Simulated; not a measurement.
KCoF3, 5 atoms in the cell. Symmetry: Pm-3m, No. 221, cubic system. The conventional cell has a = 4.071 Å, b = 4.071 Å, c = 4.071 Å, α = 90.00°, β = 90.00°, γ = 90.00°. Co (site symmetry m-3m) has 6 F at 2.04 Å as nearest neighbours. K (site symmetry m-3m) is surrounded by 12 F at 2.88 Å. F (site symmetry 4/mmm) has 2 Co at 2.04 Å as nearest neighbours. 

* Program: an electronic-structure code
* Task: single point
* Functional: PBE
* Potentials or basis: built-in PAW
* Cutoff: 420 eV (not typed: the program's choice for these potentials)
* k mesh: 6 × 6 × 6
* Occupations: fermi-dirac, width 0.05 eV
* Spin: collinear spin, ferromagnetic start
* Starting moments: [0.5, 0.0, 0.0, 0.0, 0.0] μB
* Fixed moment: 0.5 μB

Potentials or basis: built-in PAW.

Launch:

```bash
$ dft run input.yaml --threads 2 --pin off --max-ram 5632MiB --backend cpu --events-out ev --progress --plain --runs-dir out
```

Hardware: 2 threads of Intel(R) Xeon(R) Platinum 8259CL CPU @ 2.50GHz (Skylake/Cascade Lake), on a shared host.

**Question.** Estimate the wall time of this run.

**Answer.** Run time: 5.5 s on 2 threads of Intel(R) Xeon(R) Platinum 8259CL CPU @ 2.50GHz (Skylake/Cascade Lake), with other jobs on the host, peak memory 0.42 GiB. Counts: scf iterations 12, plane waves 1357, k points 20, bands 29.
